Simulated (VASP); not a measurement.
Runs of VASP 6.6.1 on BiClO. It takes space group P4/nmm (No. 129, tetragonal). The conventional cell has a = 3.882 Å, b = 3.882 Å, c = 7.335 Å, α = 90.00°, β = 90.00°, γ = 90.00°. Around Bi (site symmetry 4mm) lie 4 O at 2.32 Å. Cl (site symmetry 4mm) is surrounded by 5 Bi at 3.04 to 3.49 Å and 4 O at 3.23 Å. Around O (site symmetry -4m2) lie 4 Bi at 2.32 Å. 

| task | level | potentials or basis | spin | cell | k mesh | cutoff (eV) | monkhorst-Pack mesh | gap on the mesh (eV) | pressure (GPa) | largest force (eV/Å) |
| --- | --- | --- | --- | --- | --- | --- | --- | --- | --- | --- |
| band structure | LDA | VASP PAW LDA potentials, release 64 (Bi_d, Cl, O) | off | as given | 8 × 8 × 4 | 520 | - | 2.49 | (a) | 0.17 |
| optical spectrum | PBEsol | VASP PAW PBE potentials, release 64 (Bi_d, Cl, O) | off | as given | 8 × 8 × 4 | 520 | - | 2.53 | 0.0 | - |
| band structure | PBEsol | VASP PAW PBE potentials, release 64 (Bi_d, Cl, O) | SOC, no magnetisation | as given | 6 × 6 × 4 | 520 | - | - | 0.3 | (b) |
| relaxation of cell and atoms | PBEsol | VASP PAW PBE potentials, release 64 (Bi_d, Cl, O) | off | relaxed | 8 × 8 × 4 | 600 | - | 2.53 | 0.0 | - |

Alike in all rows: smearing gaussian 0.03 eV.

Task: Fill in the values left out.

Result: (a) -2.8; (b) 0.10.

Caveats: spin-orbit coupling is left out, which as a rule narrows the gap of such compounds by several tenths of an eV (some runs); the PAW data sets were made with another functional, which shifts forces and pressure a little (some runs); spectra need much finer meshes, so this one isn't converged (some runs); independent-particle spectra lack excitons (some runs); the relaxation stopped at its first step, so nothing moved (some runs).

A k mesh can miss the band edges, and rows without SOC leave out spin-orbit coupling on Bi.

Run times: 4 timed runs behind this (inputs of 6 atoms) needed 55 s to 11 min of wall time each, on 2 MPI ranks of AMD EPYC 9R45 (Zen 5). For example: PBEsol cell relaxation, 65 s; LDA band structure, 2.7 min; PBEsol band structure with spin-orbit coupling, 11 min. Launch command of the longest: `mpirun -np 2 vasp_ncl > vasp.out`. Each time covers all that its run computed. The hosts were shared, so the times are rough.
